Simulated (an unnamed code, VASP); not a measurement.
# Two plane-wave programs on Al2O3

Contents of INCAR:

```
SYSTEM = Al2O3
PREC = Accurate
ENCUT = 520
EDIFF = 1E-7
ISMEAR = 0
SIGMA = 0.05
LREAL = .False.
LASPH = .True.
NELM = 100
ALGO = Fast
ISIF = 2
LWAVE = .False.
LCHARG = .True.
GGA = PS
LELF = .True.
LVHAR = .True.
NBANDS = 20
```

File KPOINTS:

```
regular mesh
0
Gamma
  9 9 4
  0 0 0
```

POSCAR

```
Al2O3
1.0
    2.8843249483      0.0000000000      0.0000000000
   -1.4421624742      2.4978986780      0.0000000000
    0.0000000000      0.0000000000      9.3367544600
Al O
2 3
Direct
    0.0000000000      0.0000000000      0.1499923300
    0.0000000000      0.0000000000      0.8500076700
    0.3333333333      0.6666666667      0.2223169200
    0.6666666667      0.3333333333     -0.0321310795
    0.3333333333      0.6666666667      0.7776830800
```

Input for the unnamed code:

```yaml
crystal:
  lattice:
    - [2.8843249483, 0.0, 0.0]
    - [-1.4421624742, 2.497898678, 0.0]
    - [0.0, 0.0, 9.33675446]
  atoms:
    - { symbol: Al, position: [0.0, 0.0, 0.14999233] }
    - { symbol: Al, position: [0.0, 0.0, 0.85000767] }
    - { symbol: O, position: [0.3333333333, 0.6666666667, 0.22231692] }
    - { symbol: O, position: [0.6666666667, 0.3333333333, -0.0321310795] }
    - { symbol: O, position: [0.3333333333, 0.6666666667, 0.77768308] }
basis:
  ecutwfc: 420
kpoints:
  mp_grid: { grid: [9, 9, 4] }
hamiltonian:
  xc: pbesol
scf:
  occupations: { method: gaussian, width: 0.05 }
output:
  forces: true
  stress: true
  eigenvalues: true
```

Alike in both runs: task single point; functional PBEsol; k mesh 9 × 9 × 4; occupations gaussian, width 0.05 eV; no spin polarisation.

```csv
,VASP,unnamed code
version,VASP 6.6.1,unnamed code
potentials or method,"VASP PAW PBE potentials, release 64 (Al, O)","scalar-relativistic, plane waves, PAW"
plane-wave cutoff (eV),520,420
valence electrons in the cell,24,24
```

|  | VASP | unnamed code | unnamed code less VASP |
| --- | --- | --- | --- |
| gap on the k mesh at the Fermi level (eV) | 2.79 | 2.80 | +0.012 |
| least direct gap on the mesh (eV) | 3.48 | 3.49 | +0.002 |
| pressure (GPa) | 0.7 | 0.5 | -0.21 |
| largest component of the traceless stress (GPa) | 0.60 | 0.29 | -0.309 |
| rms of the force components (eV/Å) | 1.423 | 1.421 | -0.0015 |

Atom by atom the forces differ by 0.011 eV/Å (rms over components).

Caveats: the PAW data sets were made with another functional, which shifts forces and pressure a little (VASP); an odd mesh through Γ misses points on the zone boundary, where band edges often lie.
